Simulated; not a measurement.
# Mg5Se (P1) in the unnamed code: convergence with wavefunction cutoff

Aim: find how far wavefunction cutoff must go before the results for Mg5Se settle, at PBE. This setting moves, with any that are tied to it; all else stays.

Program: the unnamed code. These are calculated values, not measurements. Logs are shortened: lines on timing, memory, paths and dates and some standing lists are left out, and cuts for length are marked.

## 1. The cell of the first run

The typed cell holds 6 atoms: a = 5.687 Å, b = 5.687 Å, c = 7.921 Å, α = 106.72°, β = 106.72°, γ = 35.22°.

The cell comes from a database or a generator and needn't be the stable form of this composition.

The cell isn't the ideal one: atoms moved at random, drawn with an rms of 0.05 Å.

## 2. With wavefunction cutoff 400 eV

Input file input.yaml:

```yaml
crystal:
  lattice:
    - [5.420468, -1.720512, 0.0]
    - [5.420468, 1.720512, 0.0]
    - [-2.390487, 0.0, 7.551429]
  atoms:
    - { symbol: Se, position: [0.578493, 0.577591, 0.706734] }
    - { symbol: Mg, position: [0.282747, 0.28379, 0.673184] }
    - { symbol: Mg, position: [0.958243, 0.94095, 0.44737] }
    - { symbol: Mg, position: [0.655523, 0.661539, 0.290725] }
    - { symbol: Mg, position: [0.336615, 0.340378, 0.109634] }
    - { symbol: Mg, position: [0.001783, 0.037469, 0.941631] }
hamiltonian:
  xc: pbe
  pseudopotentials: { kind: paw, source: jth }
kpoints:
  mp_grid: { grid: [6, 6, 3] }
scf:
  occupations: { method: fermi_dirac, width: 0.05 }
output:
  forces: true
  stress: true
  eigenvalues: true
basis:
  ecutwfc: "400 eV"
```

Potentials or basis: JTH PAW.

The run is started by

```
dft run input.yaml --threads 2 --pin off --max-ram 5632MiB --backend cpu --events-out ev --progress --plain --runs-dir out
```

Log:

```text
Warning: basis.ecutwfc = 400 eV is below the records' recommended 900 eV, and the density's cutoff is lower with it unless basis.ecutrho_ratio is high enough to keep the records' density cutoff: compare with a run at a higher cutoff
Warning: the checks of this Se dataset prove no rule for summing its radial tables, as where they were carried onto another mesh than they were made on, and Gregory's rule is taken, under which a leading mesh point left out moves its sums only by what lay on the interval it spanned. That does not make them correct, and they differ from Quantum ESPRESSO's on this file; a re-export a fraction of a mesh step off can move them. hamiltonian.pseudopotentials.radial_quadrature: simpson_from_first_knot sums it by `pw.x`'s rule; on a PAW file no value gives `pw.x`'s numbers. What more to know: hamiltonian.pseudopotentials.radial_quadrature, in the input reference
Warning: the checks of this Mg dataset prove no rule for summing its radial tables, as where they were carried onto another mesh than they were made on, and Gregory's rule is taken, under which a leading mesh point left out moves its sums only by what lay on the interval it spanned. That does not make them correct, and they differ from Quantum ESPRESSO's on this file; a re-export a fraction of a mesh step off can move them. hamiltonian.pseudopotentials.radial_quadrature: simpson_from_first_knot sums it by `pw.x`'s rule; on a PAW file no value gives `pw.x`'s numbers. What more to know: hamiltonian.pseudopotentials.radial_quadrature, in the input reference
Warning: RAYON_NUM_THREADS=2 ignored (pool sized by the plan → 2); use --threads N
Engine: dft, aarch64-unknown-linux-gnu
Pseudopotentials: kind: paw
Pseudopotential: Se, paw, valence charge 6, recommended cutoff 270 eV (normal), Se.paw
Pseudopotential: Mg, paw, valence charge 10, recommended cutoff 900 eV (normal), Mg.paw
Functional definition: PBE
  parameter kappa = 0.804
  parameter beta = 0.06672455060314922
  exchange = pbe_x(kappa = kappa, mu = beta*pi^2/3)
  correlation = pbe_c(beta = beta)
Crystal: 6 atoms, lattice volume = 140.849 Å³
Basis set: ecut = 400 eV, 2561 PW (Γ), exchange–correlation on 96×96×128 points (8 copies of the dense FFT grid, shifted against one another)
Bands: 34, of which v1, the nominal top of the filled ones, is band 28 counted from 1 (27 counted from 0)
Symmetry: 1 space group operations
Space group: P1 (ITA 1), of the structure as read, at distance tolerance 5.2e-5 Å
k-points: 56 of 108 (time reversal used)
Non-local potential: Se, projectors of the file, l = 0: 2, l = 1: 2
Non-local potential: Mg, projectors of the file, l = 0: 2, l = 1: 2
PAW form: soft (Blöchl's): semilocal exchange-correlation on the pseudo side does not see the compensation charge
PAW one-centre angular grid: Se, 110 points (default); XC on 96 Gauss nodes
PAW one-centre angular grid: Mg, 110 points (default); XC on 64 Gauss nodes
Initial density: superposition of atomic densities (chi_scale 0.1, normalization cell, long waves kept (reshape's long-wave potential 0.33 eV rms))
Initial wavefunctions: pseudopotential atomic-orbital guess
Functional: x = pbe(κ = 0.804, μ = 0.2195149727645171), c = pbe(β = 0.06672455060314922)
SCF iter   1: F=—  HF=-12197.372473 eV  |F-HF|=—  |Δ(HF+E_count)|=         —  Δρ=3.27e-2  dr2=1.09e1  ethr=3.10e-3  ⟨swp⟩=7.3  Hψ=8325  notcnv=0
preconditioner: auto → Kerker (q_TF=auto, 2.340 Å⁻¹)  [metal: Δε(μ)=0.015 eV  Ē_g=6.176 eV  σ=0.050 eV  W_gap=0.08  n_scr=28 (ndim 8)  ℏωp=12.5 eV  f_vac=0.000  D(μ)=2.27/eV (n_scr^D=10)]
SCF iter   2: F=—  HF=-12196.397169 eV  |F-HF|=—  |Δ(HF+E_count)|=   9.75e-1  Δρ=1.59e-2  dr2=2.81e0  ethr=3.10e-3  ⟨swp⟩=2.1  Hψ=2662  notcnv=0  defer=29
SCF iter   3: F=—  HF=-12196.037611 eV  |F-HF|=—  |Δ(HF+E_count)|=   3.60e-1  Δρ=6.76e-3  dr2=5.75e-1  ethr=3.10e-3  ⟨swp⟩=2.0  Hψ=2355  notcnv=0  defer=29
SCF iter   4: F=—  HF=-12195.937496 eV  |F-HF|=—  |Δ(HF+E_count)|=   1.00e-1  Δρ=2.89e-3  dr2=3.90e-2  ethr=1.03e-3  ⟨swp⟩=2.7  Hψ=2653  notcnv=0  defer=26
SCF iter   5: F=—  HF=-12195.927547 eV  |F-HF|=—  |Δ(HF+E_count)|=   9.95e-3  Δρ=6.59e-4  dr2=2.07e-3  ethr=6.97e-5  ⟨swp⟩=2.1  Hψ=2642  notcnv=0  defer=26
SCF iter   6: F=—  HF=-12195.927077 eV  |F-HF|=—  |Δ(HF+E_count)|=   4.70e-4  Δρ=1.95e-4  dr2=2.17e-4  ethr=3.70e-6  ⟨swp⟩=2.0  Hψ=2269  notcnv=0  defer=26
SCF iter   7: F=—  HF=-12195.927021 eV  |F-HF|=—  |Δ(HF+E_count)|=   5.57e-5  Δρ=6.64e-5  dr2=1.46e-5  ethr=3.88e-7  ⟨swp⟩=2.0  Hψ=3183  notcnv=0  defer=26
SCF iter   8: F=—  HF=-12195.926869 eV  |F-HF|=—  |Δ(HF+E_count)|=   1.52e-4  Δρ=2.09e-5  dr2=1.25e-6  ethr=2.61e-8  ⟨swp⟩=2.0  Hψ=3481  notcnv=0  defer=26
SCF iter   9: F=-12195.926869 eV  HF=-12195.926869 eV  |F-HF|=3.29e-8  |Δ(HF+E_count)|=   2.49e-7  Δρ=4.18e-6  dr2=5.78e-8  ethr=1.79e-10  ⟨swp⟩=7.9  Hψ=9059  notcnv=0
SCF 1 converged in 9 iterations: F = -12195.926869 eV  dr2 = 5.78e-8
SCF converged after 9 iterations
Free energy (F): -12195.926869 eV
Harris-Foulkes:  -12195.926869 eV  (|F-HF|=3.29e-8)
Internal energy: -12195.906631 eV  (E = F + TS)
E sigma→0 (E₀):  -12195.916750 eV
Entropy (-TS):   -0.020238 eV (-3.373 meV/atom)
Fermi energy:    6.348564 eV
--- Per-component energies (eV) ---
  E_band       = -1762.889224
  E_kinetic    = 563.094700
  E_local      = -6322.614702  (includes V_loc(G=0)·N_el)
  E_nonlocal   = -1637.910076
  E_hartree    = 2163.182861
  E_xc         = -333.709285
  E_vxc        = -307.007699  (∫ρ·V_xc dr)
  E_paw        = -2802.081198  (= ΣΔE_a)
  E_vpaw       = 1615.188423  (= ΣTr[D̂ρ^β])
  E_aug_tail   = -0.005985  (compensation charges beyond the density's cutoff)
  E_ewald      = -3825.862945
  E_smearing   = -0.020238  (= −TS)
  E_closure    = 0.000000  (closes the sum)
  Σ components = -12195.926869   (vs F -12195.926869, Δ=0.00e0)
--- Forces (eV/Å), atoms counted from 1 ---
  atom   1  Se     0.10703865     0.02646202    -0.11179462
  atom   2  Mg    -0.17741402     0.01006823    -0.00899047
  atom   3  Mg     0.12586516     0.07047152     0.32204320
  atom   4  Mg    -0.08378980     0.00781335     0.06588863
  atom   5  Mg    -0.01268471     0.00309246    -0.21919978
  atom   6  Mg     0.04093619    -0.11790790    -0.04799686
  max |Σ_I F_I| component: 4.99e-5 eV/Å
--- Stress (GPa, compression-positive) ---
       -0.700553       0.016126       0.101664
        0.016126       0.495161      -0.129454
        0.101664      -0.129454       0.001964
  P = ⅓ Tr σ = -0.0678 GPa (-0.678 kbar)
--- Band table (eV; the first three rows and the last of 56) ---
  k-point 0: bands = ["-70.0847", "-69.8309", "-69.8182", "-69.7469", "-69.7453", "-36.8411", "-36.8245", "-36.8221", "-36.5778", "-36.5756", "-36.5734", "-36.5695", "-36.5683", "-36.5530", "-36.5034", "-36.4996", "-36.4956", "-36.4856", "-36.4809", "-36.4739", "-7.3707", "0.5519", "0.9710", "1.9519", "3.6617", "4.5921", "5.2806", "5.4896", "6.4046", "8.3796", "9.0778", "9.7774", "10.0057", "10.6057"]
  k-point 1: bands = ["-70.0846", "-69.8309", "-69.8182", "-69.7468", "-69.7454", "-36.8411", "-36.8246", "-36.8220", "-36.5779", "-36.5756", "-36.5734", "-36.5694", "-36.5684", "-36.5529", "-36.5033", "-36.5000", "-36.4955", "-36.4855", "-36.4808", "-36.4740", "-7.3690", "0.0637", "1.7931", "2.0611", "3.1253", "5.2048", "5.2827", "5.5874", "5.9466", "7.3132", "7.9621", "10.0151", "11.0655", "11.9140"]
  k-point 2: bands = ["-70.0846", "-69.8309", "-69.8182", "-69.7467", "-69.7453", "-36.8410", "-36.8245", "-36.8236", "-36.5781", "-36.5756", "-36.5745", "-36.5712", "-36.5682", "-36.5527", "-36.5033", "-36.5001", "-36.4964", "-36.4873", "-36.4806", "-36.4740", "-7.1866", "0.8546", "1.2765", "2.1135", "3.5144", "4.4110", "4.6242", "5.8758", "6.8750", "8.3766", "9.1154", "9.6631", "9.9611", "10.3249"]
  k-point 55: bands = ["-70.0847", "-69.8310", "-69.8183", "-69.7468", "-69.7456", "-36.8410", "-36.8248", "-36.8221", "-36.5781", "-36.5752", "-36.5735", "-36.5695", "-36.5678", "-36.5532", "-36.5024", "-36.5009", "-36.4957", "-36.4856", "-36.4801", "-36.4752", "-7.3220", "0.2769", "0.9854", "2.0532", "2.7455", "4.7536", "5.2490", "5.4376", "7.3454", "8.7249", "9.3027", "10.6608", "11.1557", "11.6510"]
```

Wall time 10 s (2 threads of Arm Neoverse V1, shared host); peak memory 0.54 GiB.

What came out:

```yaml
Free_energy: -12195.9269 eV
Pressure: -0.1 GPa
Largest_force: 0.353 eV/Å
Band_gap_on_the_k_mesh: none (metal or under the smearing width)
```

## 3. With wavefunction cutoff 500 eV

Edit input.yaml of step 2 so:

```diff
@@ -24,2 +24,2 @@
 basis:
-  ecutwfc: "400 eV"
+  ecutwfc: "500 eV"
```

Potentials or basis: JTH PAW.

The run is started by

```
dft run input.yaml --threads 2 --pin off --max-ram 5632MiB --backend cpu --events-out ev --progress --plain --runs-dir out
```

Wall time 14 s (2 threads of Arm Neoverse V1, shared host); peak memory 0.57 GiB.

What came out:

```yaml
Free_energy: -12196.1308 eV
Pressure: -0.1 GPa
Largest_force: 0.353 eV/Å
Band_gap_on_the_k_mesh: none (metal or under the smearing width)
```

## 4. With wavefunction cutoff 600 eV

Edit input.yaml of step 3 so:

```diff
@@ -24,2 +24,2 @@
 basis:
-  ecutwfc: "500 eV"
+  ecutwfc: "600 eV"
```

The run is started by

```
dft run input.yaml --threads 2 --pin off --max-ram 5632MiB --backend cpu --events-out ev --progress --plain --runs-dir out
```

It took 19 s on 2 threads of Arm Neoverse V1, shared host; peak memory 0.69 GiB.

Results:

* Free energy: -12196.1766 eV
* Pressure: -0.1 GPa
* Largest force: 0.353 eV/Å
* Band gap on the k mesh: none (metal or under the smearing width)

## 5. With wavefunction cutoff 700 eV

Edit input.yaml of step 4 so:

```diff
@@ -24,2 +24,2 @@
 basis:
-  ecutwfc: "600 eV"
+  ecutwfc: "700 eV"
```

The run is started by

```
dft run input.yaml --threads 2 --pin off --max-ram 5632MiB --backend cpu --events-out ev --progress --plain --runs-dir out
```

It took 23 s on 2 threads of Arm Neoverse V1, shared host; peak memory 0.82 GiB.

What came out:

```yaml
Free_energy: -12196.1810 eV
Pressure: -0.1 GPa
Largest_force: 0.353 eV/Å
Band_gap_on_the_k_mesh: none (metal or under the smearing width)
```

## 6. With wavefunction cutoff 850 eV

Edit input.yaml of step 5 so:

```diff
@@ -24,2 +24,2 @@
 basis:
-  ecutwfc: "700 eV"
+  ecutwfc: "850 eV"
```

Potentials or basis: JTH PAW.

The run is started by

```
dft run input.yaml --threads 2 --pin off --max-ram 5632MiB --backend cpu --events-out ev --progress --plain --runs-dir out
```

Wall time 31 s (2 threads of Arm Neoverse V1, shared host); peak memory 1 GiB.

Results (log left out):

| Property | Result |
| --- | --- |
| Free energy | -12196.1947 eV |
| Pressure | -0.1 GPa |
| Largest force | 0.353 eV/Å |
| Band gap on the k mesh | none (metal or under the smearing width) |

## 7. With wavefunction cutoff 1000 eV

Edit input.yaml of step 6 so:

```diff
@@ -24,2 +24,2 @@
 basis:
-  ecutwfc: "850 eV"
+  ecutwfc: "1000 eV"
```

The run is started by

```
dft run input.yaml --threads 2 --pin off --max-ram 5632MiB --backend cpu --events-out ev --progress --plain --runs-dir out
```

Run time: 39 s. Hardware: 2 threads of Arm Neoverse V1, shared host; peak memory 1.2 GiB.

The run converged. Its results:

* Free energy: -12196.1976 eV
* Pressure: -0.1 GPa
* Largest force: 0.353 eV/Å
* Band gap on the k mesh: none (metal or under the smearing width)

## 8. With wavefunction cutoff 1200 eV

Edit input.yaml of step 7 so:

```diff
@@ -24,2 +24,2 @@
 basis:
-  ecutwfc: "1000 eV"
+  ecutwfc: "1200 eV"
```

The run is started by

```
dft run input.yaml --threads 2 --pin off --max-ram 5632MiB --backend cpu --events-out ev --progress --plain --runs-dir out
```

Wall time 50 s (2 threads of Arm Neoverse V1, shared host); peak memory 1.5 GiB.

It converged, with:

```
Free energy            : -12196.1990 eV
Pressure               : -0.1 GPa
Largest force          : 0.353 eV/Å
Band gap on the k mesh : none (metal or under the smearing width)
```

## 9. With wavefunction cutoff 1400 eV

Edit input.yaml of step 8 so:

```diff
@@ -24,2 +24,2 @@
 basis:
-  ecutwfc: "1200 eV"
+  ecutwfc: "1400 eV"
```

Potentials or basis: JTH PAW.

The run is started by

```
dft run input.yaml --threads 2 --pin off --max-ram 5632MiB --backend cpu --events-out ev --progress --plain --runs-dir out
```

Wall time 60 s (2 threads of Arm Neoverse V1, shared host); peak memory 1.9 GiB.

Results (log left out):

```yaml
Free_energy: -12196.1999 eV
Pressure: -0.1 GPa
Largest_force: 0.353 eV/Å
Band_gap_on_the_k_mesh: none (metal or under the smearing width)
```

## 10. With wavefunction cutoff 1700 eV

Edit input.yaml of step 9 so:

```diff
@@ -24,2 +24,2 @@
 basis:
-  ecutwfc: "1400 eV"
+  ecutwfc: "1700 eV"
```

The run is started by

```
dft run input.yaml --threads 2 --pin off --max-ram 5632MiB --backend cpu --events-out ev --progress --plain --runs-dir out
```

Run time: 86 s. Hardware: 2 threads of Arm Neoverse V1, shared host; peak memory 2.4 GiB.

Results (log left out):

- Free energy: -12196.2002 eV
- Pressure: -0.1 GPa
- Largest force: 0.353 eV/Å
- Band gap on the k mesh: none (metal or under the smearing width)

## 11. Result

| wavefunction cutoff | energy less the tightest run, at zero smearing (meV/atom) | SCF cycles | CPU time (s) | peak memory (GiB) |
| --- | --- | --- | --- | --- |
| 400 eV | 45.56 | 9 | 20 | 0.54 |
| 500 eV | 11.57 | 9 | 28 | 0.57 |
| 600 eV | 3.94 | 9 | 37 | 0.69 |
| 700 eV | 3.20 | 9 | 45 | 0.82 |
| 850 eV | 0.93 | 9 | 61 | 1 |
| 1000 eV | 0.44 | 9 | 78 | 1.2 |
| 1200 eV | 0.20 | 9 | 100 | 1.5 |
| 1400 eV | 0.06 | 9 | 120 | 1.9 |
| 1700 eV | 0.00 | 9 | 170 | 2.4 |

Against the tightest run, the energy stays within 1 meV/atom from 850 eV on. The tightest run that finished is the yardstick and may itself not be fully converged.
